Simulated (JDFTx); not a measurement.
# SiP2 under changes of volume

One of the cells (15.279 Å³/atom); the others are scaled copies at fixed shape and fractional positions:

```xyz
12
Lattice="5.6810 0.0000 0.0000 0.0000 5.6810 0.0000 0.0000 0.0000 5.6810" Properties=species:S:1:pos:R:3 pbc="T T T"
P     2.2183    0.6222    5.0588
P     0.6222    5.0588    2.2183
P     5.0588    2.2183    0.6222
P     3.4627    3.4627    3.4627
P     3.4627    5.0588    0.6222
P     5.0588    0.6222    3.4627
P     0.6222    3.4627    5.0588
P     2.2183    2.2183    2.2183
Si    0.0000    2.8405    2.8405
Si    2.8405    2.8405    0.0000
Si    2.8405    0.0000    2.8405
Si    0.0000    0.0000    0.0000
```

- Program: JDFTx 1.7.0 (patched build)
- Functional: PBEsol
- Potentials or basis: PseudoDojo-SR-PBEsol-0.4.1-standard with smoothed tails
- Cutoff: 599 eV
- Density cutoff: 4789 eV
- k mesh: 5 × 5 × 5
- Occupations: fermi-dirac, width 0.05 eV
- Spin: no spin polarisation

```tsv
volume (Å³/atom)	energy over the lowest point (meV/atom)	pressure (GPa)	largest force (eV/Å)
14.362	28.32	9.8	0.359
14.668	12.99	6.4	0.240
14.973	3.76	3.4	0.130
15.279	0.00	0.6	0.028
15.585	?	?	?
15.890	6.68	-4.0	0.154
16.196	16.16	-5.9	0.235
```

What does the run at 15.585 Å³/atom give?

Energy over the lowest point 1.14 meV/atom; pressure -1.8 GPa; largest force 0.066 eV/Å.

Worked out: A Birch-Murnaghan fit of order 3 (a polynomial in V^(-2/3)) to the other rows has its minimum at 15.36 Å³/atom with B0 = V·E''(V) = 125 GPa and B' = 4.5 at fixed shape and positions, which overstates the stiffness. It gives 1.15 meV/atom at 15.585 Å³/atom, against the run's 1.14, and -dE/dV = -1.8 GPa, against -1.8.

Energies are extrapolated to zero smearing.

Cost: 7 timed runs behind this (PBEsol equation of state; inputs of 12 atoms) took 69 to 76 s of wall time each (median 73 s), on one thread of AMD EPYC 9R45 (Zen 5). Launch command: `jdftx -c 1 -i SiP2.in -o SiP2.out`. The hosts were shared, so the times are rough.
